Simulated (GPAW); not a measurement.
# ZnO (P1) in GPAW: single point with PBE

Aim: the single point of ZnO with PBE.

Program: GPAW 26.7.0. These are calculated values, not measurements. Logs are shortened: lines on timing, memory, paths and dates and some standing lists are left out, and cuts for length are marked. The log counts tension as positive stress, the text compression.

## Step 1: The cell of the first run

The typed cell holds 8 atoms: a = 3.249 Å, b = 5.628 Å, c = 6.135 Å, α = 117.30°, β = 105.36°, γ = 90.00°.

## Step 2: Single point, PBE (a zone-boundary wave of random shape, sigma 0.15 Å)

File run.py:

```python
from ase.dft.bandgap import bandgap
from ase.io import read, write
from ase.units import GPa
from gpaw import GPAW, PW

atoms = read('POSCAR')

calc = GPAW(mode=PW(550),
            xc='PBE',
            kpts={'size': (5, 3, 3), 'gamma': True},
            occupations={'name': 'fermi-dirac', 'width': 0.05},
            nbands=57,
            maxiter=120,
            txt='gpaw.txt')
atoms.calc = calc
energy = atoms.get_potential_energy()
forces = atoms.get_forces()
stress = atoms.get_stress()
calc.write('gs.gpw')
write('result.traj', atoms)
print(f'Energy: {energy:.6f} eV')
print('Forces (eV/A):')
print(forces.round(4))
print('Stress (GPa):', (stress / GPa).round(3))
print('Fermi level:', round(calc.get_fermi_level(), 4), 'eV')
print(f'Gap: {bandgap(calc)[0]:.4f} eV, direct: {bandgap(calc, direct=True)[0]:.4f} eV')
```

File POSCAR:

```
ZnO
1.0
   -3.2493987200      0.0000000000      0.0000000000
    0.0000000000      5.6281236800      0.0000000000
    1.6246993600     -2.8140618400     -5.2038000000
Zn O
4 4
Direct
    0.0892383800      0.3678123800      0.0161734700
    0.4107616200      0.7988542800      0.9838265300
    0.2269331700      0.8762131600      0.4675726800
    0.7730668300      0.4571201700      0.5324273200
    0.7927155900      0.1613229200      0.6035781500
    0.3251844100      0.6232437400      0.6322218500
    0.0662890100      0.7260549000      0.0877030000
    0.5516109900      0.2251784400      0.1480970000
```

Potentials or basis: GPAW PAW data sets (gpaw-data 1.2.1), pw.

Started as:

```console
OMP_NUM_THREADS=1 python run.py
```

gpaw.txt:

```text
__  _  _
 | _ |_)|_||  |
 |__||  | ||/\| - 26.7.0

Input parameters:
  mode=PW(ecut=550.0),
  kpts=MonkhorstPack(size=(5, 3, 3), gamma=True),
  maxiter=120,
  nbands=57,
  occupations=Occupations(name='fermi-dirac', width=0.05),
  xc=XC(name='PBE')

Diagonalizing LCAO Hamiltonian
Converting LCAO to pw mode

              O
            Zn
        O
              Zn
        Zn
             O
       O
              Zn

Atoms  # Å, Bohr magnetons
|   | symbol |         x |         y |         z |    initial magnetic moments |
|---|--------|-----------|-----------|-----------|-----------------------------|
| 0 |     Zn | -0.263694 |  2.024580 | -0.084164 | ( 0.0000,  0.0000,  0.0000) |
| 1 |     Zn |  0.263694 |  1.727502 | -5.119636 | ( 0.0000,  0.0000,  0.0000) |
| 2 |     Zn |  0.022269 |  3.615658 | -2.433155 | ( 0.0000,  0.0000,  0.0000) |
| 3 |     Zn | -1.646968 |  1.074445 | -2.770645 | ( 0.0000,  0.0000,  0.0000) |
| 4 |      O | -1.595216 | -0.790561 | -3.140900 | ( 0.0000,  0.0000,  0.0000) |
| 5 |      O | -0.029483 |  1.728581 | -3.289956 | ( 0.0000,  0.0000,  0.0000) |
| 6 |      O | -0.072908 |  3.839525 | -0.456389 | ( 0.0000,  0.0000,  0.0000) |
| 7 |      O | -1.551791 |  0.850578 | -0.770667 | ( 0.0000,  0.0000,  0.0000) |

Unit cell  # Å
| periodic |         x |         y |         z |  lengths |     angles |
|----------|-----------|-----------|-----------|----------|------------|
|      yes | -3.249399 |  0.000000 |  0.000000 | 3.249399 | 117.302633 |
|      yes |  0.000000 |  5.628124 |  0.000000 | 5.628124 | 105.356556 |
|      yes |  1.624699 | -2.814062 | -5.203800 | 6.134992 |  90.000000 |

Number of symmetries: 1
Symmetry operations  # r_c * U_cc + t_c -> r_c
|   | kind |            matrix            |
|---|------|------------------------------|
| 0 |  E   |  1, 0, 0,  0, 1, 0,  0, 0, 1 |

BZ-sampling:
  Number of BZ points: 45
  Number of IBZ points: 23

  Monkhorst-Pack size: [5, 3, 3]
  Monkhorst-Pack shift: [0, 0, 0]

K-points  # in reciprocal-cell coordinates
|     |                                coordinates |     weight |
|-----|--------------------------------------------|------------|
|   0 | (  0.00000000,   0.00000000,   0.00000000) | 0.02222222 |
|   1 | (  0.00000000,   0.00000000,   0.33333333) | 0.04444444 |
|   2 | (  0.00000000,   0.33333333,  -0.33333333) | 0.04444444 |
|   3 | (  0.00000000,   0.33333333,   0.00000000) | 0.04444444 |
|   4 | (  0.00000000,   0.33333333,   0.33333333) | 0.04444444 |
|   5 | (  0.20000000,  -0.33333333,  -0.33333333) | 0.04444444 |
|   6 | (  0.20000000,  -0.33333333,   0.00000000) | 0.04444444 |
|   7 | (  0.20000000,  -0.33333333,   0.33333333) | 0.04444444 |
|   8 | (  0.20000000,   0.00000000,  -0.33333333) | 0.04444444 |
|   9 | (  0.20000000,   0.00000000,   0.00000000) | 0.04444444 |
| ... |                                            |            |
|  22 | (  0.40000000,   0.33333333,   0.33333333) | 0.04444444 |

Plane wave coefficients: 2796
Cutoff: 550.0 eV

Spin-components: 1 (collinear spins)
Bands:           57
Projectors:      44
Spin-degeneracy: 2
Datatype:        complex128

Parallelization:
  kpt:    1
  domain: 1
  band:   1

Density:
  Valence electrons: 72.0
  Components: 1
  Grid points: [18 32 35]
  Charge: 0.0  # |e|

Potential:
  Grid points: [18 32 35]

species:
  Zn:
    name:    Zinc
    Z:       30.0
    valence: 12
    core:    18
    charge:  0.0  # [|e|]
    compensation charges:
      type: gauss
      rc: 0.37  # [Å]
      lmax: 2
    cutoffs:
      filter: 2.14  # [Å]
      core: 2.28  # [Å]
    projectors
    | kind |    occ | energy [eV] | rcut [Å] |
    |------|--------|-------------|----------|
    |   4s |  2.000 |      -5.977 |    1.286 |
    |   4p |  0.000 |      -1.117 |    1.270 |
    |   3d | 10.000 |     -10.142 |    1.180 |
    |    s |        |      21.234 |    1.286 |
    |    p |        |      26.095 |    1.270 |
    |    d |        |      17.070 |    1.180 |

    Using partial waves for Zn as LCAO basis

  O:
    name:    Oxygen
    Z:       8.0
    valence: 6
    core:    2
    charge:  0.0  # [|e|]
    compensation charges:
      type: gauss
      rc: 0.21  # [Å]
      lmax: 2
    cutoffs:
      filter: 1.17  # [Å]
      core: 0.83  # [Å]
    projectors
    | kind |    occ | energy [eV] | rcut [Å] |
    |------|--------|-------------|----------|
    |   2s |  2.000 |     -23.961 |    0.688 |
    |   2p |  4.000 |      -9.029 |    0.598 |
    |    s |        |       3.251 |    0.688 |
    |    p |        |      18.182 |    0.598 |
    |    d |        |       0.000 |    0.619 |

    Using partial waves for O as LCAO basis

Reference energy: -203608.715816  # eV

eigensolver:
  PPCG
  Converge bands: occupied
  niter=2

density mixing:
  MSR1-Mixer
  Pratt-step length: 0.05
  Maximum mixing coefficient: 0.75
  Old densities: 10
  SVD Regularization: 0.005
  Good broyden scale: 1.0
  Trust region scale: 1.0
  Backstep threshold: 4.0
  History deletion threshold: 6.0
  Fourier metric: weight=20.0, sigma=0.015

occupation numbers:
  Fermi-Dirac:
    width: 0.0500  # eV

poisson solver:
  ecut: 4400.0  # eV

xc functional:
  name: PBE with 2 nearest neighbor stencil

convergence criteria:
- Maximum [total energy] change in last 3 cyles: 0.0005 eV / valence electron
- Maximum integral of absolute [dens]ity change: 0.0001 electrons / valence electron
- Maximum integral of absolute [eigenst]ate change: 4e-08 eV^2 / valence electron
maximum number of iterations: 120

SCF iterations
|iter     | |      energy | eigst |  dens |
|---------|-|-------------|-------|-------|
|iter:   1| |  -39.563756 | +0.82 |       |
|iter:   2| |  -37.676282 | -0.45 | -0.98 |
|iter:   3| |  -32.861087 | -0.01 | -1.04 |
|iter:   4| |  -32.798966 | -1.63 | -1.60 |
|iter:   5| |  -32.802593 | -1.93 | -1.86 |
|iter:   6| |  -32.803717c| -3.22 | -2.42 |
|iter:   7| |  -32.803869c| -3.84 | -2.97 |
|iter:   8| |  -32.804252c| -3.94 | -3.23 |
|iter:   9| |  -32.804289c| -4.94 | -3.74 |
|iter:  10| |  -32.804301c| -5.93 | -4.06c|
|iter:  11| |  -32.804303c| -6.84 | -4.61c|
|iter:  12| |  -32.804303c| -7.75c| -5.11c|

Converged in 12 steps
Energy contributions relative to reference atoms: (reference = -203608.715816)

Energy contributions:
  Kinetic:          98.109117
  Coulomb:         -81.770044
  Zero:              0.219872
  External:          0.000000
  Xc:              -49.363116
  Entropy:          -0.000261
  Spinorbit:         0.000000
  ----------------------------
  Free energy:     -32.804433
  Extrapolated:    -32.804303

dipole moment: (8.278306, 7.861973, 3.755788)  # |e|*Ang

Fermi level: 4.409
Eigenvalues  # (at kpt = [0.000, 0.000, 0.000])
| band index |      eig [eV] | occ [0-2] |
|------------|---------------|-----------|
|          0 |       -15.492 |     2.000 |
|        ... |               |           |
|         28 |         2.345 |     2.000 |
|         29 |         2.548 |     2.000 |
|         30 |         2.625 |     2.000 |
|         31 |         3.285 |     2.000 |
|         32 |         3.624 |     2.000 |
|         33 |         3.900 |     2.000 |
[... 8 lines left out ...]
|         42 |        13.212 |     0.000 |
|         43 |        14.588 |     0.000 |
|        ... |               |           |
|         56 |        22.133 |     0.000 |

Gap: 0.489 eV
Transition (v -> c):
  (s=0, k=0, n=35, [0.00, 0.00, 0.00]) -> (s=0, k=0, n=36, [0.00, 0.00, 0.00])
No difference between direct/indirect transitions

Forces  # eV/Ang
|        x |        y |        z |
|----------|----------|----------|
|  0.95864 | -2.46361 |  1.32036 |  # Zn   0
| -9.14304 |  6.38922 |  1.63597 |  # Zn   1
|  0.05814 |  1.65518 | -1.53799 |  # Zn   2
| -0.04377 | -1.60792 |  2.20375 |  # Zn   3
| -0.24355 | -2.77380 | -0.62786 |  # O    4
| -0.07490 |  2.72398 |  0.73762 |  # O    5
|  9.38073 | -4.26065 | -4.49706 |  # O    6
| -0.89317 |  0.33638 |  0.76690 |  # O    7

Stress tensor  # eV/Ang^3
|         x |         y |         z |
|-----------|-----------|-----------|
| -0.128428 |  0.058323 |  0.057488 |
|  0.058323 | -0.026402 | -0.035780 |
|  0.057488 | -0.035780 | -0.024467 |

# Writing to gs.gpw (mode='')
```

It took 1.8 min on 1 thread of Arm Neoverse V1, shared host; peak memory 0.24 GiB.

These settings aren't checked as converged: the numbers below hold their error.

What came out:

* Free energy: -32.8044 eV
* Pressure: 9.6 GPa
* Largest force: 11.274 eV/Å
* Band gap on the k mesh: 0.49 eV, direct

Caveat: the k mesh is coarse (spacing up to 0.42 Å⁻¹), so the values aren't converged; the cutoff is short for stress and forces, so pressures can be off by a GPa or more.
